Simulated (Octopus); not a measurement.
## TiS2: single point with PBEsol

TiS2:

```
Ti S
1.0
     3.41200    0.00000    0.00000
    -1.70600    2.95488    0.00000
     0.00000    0.00000    5.69500
Ti S
1 2
Direct
  0.00000 0.00000 0.00000
  0.66667 0.33333 0.75000
  0.33333 0.66667 0.25000
```

* Program: Octopus 16.4
* Task: single point
* Functional: PBEsol
* Potentials or basis: pseudodojo_pbesol (PseudoDojo 0.4, PBEsol)
* Grid spacing: 0.122 × 0.122 × 0.124 Å
* k mesh: 9 × 9 × 5
* Occupations: fermi-dirac, width 0.05 eV
* Spin: no spin polarisation

The largest force is 0.271 eV/Å. The band gap on the k mesh is none (metal or under the smearing width).

Forces in eV/Å, atoms in the order of the input:
```
Ti   0.000  0.000  0.000
S    0.000  0.000  0.271
S    0.000  0.000 -0.271
```

Levels at points of the mesh, in eV from the Fermi level:
```tsv
k point	band 10	band 11	band 12	band 13	band 14	band 15
(0.00, 0.00, 0.00)	-0.01	0.09	0.09	0.49	0.49	0.89
```

Run time: 13 min on 1 thread of Arm Neoverse V2 (shared host), peak memory 1.8 GiB.
